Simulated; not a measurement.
**LiPd: strain energy, fitted**

LiPd, P-6m2, a = 2.798 Å, c = 4.162 Å. The structure is a COD entry; whether it is the stable form wasn't checked. The program: PBE, PAW, 420 eV, Γ-centred 18×18×10 mesh on 2 atoms, Gaussian smearing 0.10 eV; no spin polarisation. Series: biaxial strain in the a-b plane, c and atoms relaxed; x is the strain in per cent. y is the free energy over the unstrained cell, V0 = 14.113 Å³/atom.

| x (%) | y (meV/atom) |
| --- | --- |
| -3.0 | ? |
| -2.0 | 8.10 |
| -1.0 | 1.94 |
| 0.0 | 0.00 |
| 1.0 | 1.83 |
| 2.0 | 6.95 |
| 3.0 | 14.73 |

Task: Fit y = c2 x² + c3 x³ to the other rows, turn c2 into a modulus, and predict the missing energy.

Result: Least squares on the rows shown. y = 1.8735 x² − 0.077844 x³. In eV per unit strain² c2 is 18.73; M is the biaxial modulus (E = M V0 ε²): 18.73 × 160.2 / (14.113) = 213 GPa. At x = -3.0 the fit asked for gives 18.96 meV/atom. The run gave 19.05 meV/atom, so the fit is 0.09 meV/atom too low, a small miss on the scale of the series.

Wall times with 2 atoms in the input, where recorded: PBE single point, 3.3 s; PBE cell relaxation (6 runs), 8.3 to 13 s each. They ran on one thread (processor not recorded). Each time covers all that its run computed. The program was a development build.
